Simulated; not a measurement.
Defect calculation, host HfO$_{2}$

Level of theory: DFT PBEsol, scalar-relativistic, plane waves, PAW. (420 eV cutoff, 2×2×2 k-mesh, Gaussian smearing of 0.01 eV, collinear spin in charge 0 alone)

Host crystal, relaxed:

```
Hf O
1.0
     4.83012    0.00000    0.00000
     0.00000    4.83012    0.00000
     0.00000    0.00000    3.20972
Hf O
2 4
Direct
  0.00000 0.00000 0.00000
  0.50000 0.50000 0.50000
  0.19497 0.80503 0.50000
  0.30503 0.30503 0.00000
  0.69497 0.69497 0.00000
  0.80503 0.19497 0.50000
```

Supercell of 24 atoms, rows in host cell vectors: -1 -1 0; -1 1 0; 1 0 -2. Atoms relax at the host's cell from a start displaced at random by 0.06 Å near the defect, so other minima may exist. The cell is small, so energies carry finite-size errors of tenths of an eV. The host's Kohn–Sham gap is 3.89 eV. Atoms are taken from and returned to the elements' standard states. Charged cells are corrected for image charges with the computed static dielectric tensor (mean 28.6) and aligned with the host's potential at far atoms (alignment terms reach 0.13 eV; the program doubts the alignment in some charges, where it is up to 0.13 eV). No band-filling term is added, and the Fermi level counts from the host's valence band top.

Spin-orbit coupling is left out, which matters for the bands and energies of heavy elements. Starting moments were lost in some runs.

The defect is an interstitial at (0.000, 0.500, 0.250) of the host cell.

| charge | E_f at the valence band top (eV) | over the neutral state (eV) | moment (μB) | largest move (Å) | atoms near the site |
| --- | --- | --- | --- | --- | --- |
| +1 | -3.41 | -4.01 | 0.00 | 0.15 | 4 O at 1.86 Å, 4 Hf at 2.69 Å |
| 0 | 0.60 | 0.00 | 0.00 | 0.15 | 4 O at 1.85 Å, 4 Hf at 2.68 Å |

Among the charges computed the stable one is +1 at the valence band top and stays so across the gap. In charge 0 the extra carrier would gain by moving to a band edge of the host, so it isn't bound in the gap. In charge 0 the cell has partly filled bands: a level of the defect may be part filled, the carrier may sit in the host's bands, or levels may cross between the k points, so transitions that involve it are doubtful. Other sites of the defect weren't tried.

Question: Which element is it? Judge by the nearest distance in charge 0 and covalent radii.
A. Cd
B. V
C. Cs
D. Li
E. Ca

Answer: D. The nearest neighbour is O at 1.85 Å, and the summed covalent radii with O are 2.42 Å for Ca, 2.10 Å for Cd, 3.10 Å for Cs, 1.94 Å for Li, 2.19 Å for V, so Li fits best. Bonds can miss such sums by a tenth of an ångström or more.

This rutile-type form isn't the usual stable structure of the compound.

Time and hardware: 6 of the runs behind this took 2.1 to 67 s of wall time each (median 11 s), on 1 to 4 threads of AMD EPYC 9R45 (Zen 5) or Intel Xeon 6975P-C (Granite Rapids), where recorded. Among them: PBEsol single point (24 atoms), 3.3 s on 4 threads; PBEsol relaxation (2 runs, 25 atoms), 28 to 67 s each on 4 threads. Launch command of the longest: `dft run input.yaml --threads 4 --pin off --max-ram 10240MiB --backend cpu --events-out ev --progress --plain --runs-dir out`. Each time covers all that its run computed. Some machines were shared, so the times are rough. The program was a development build.
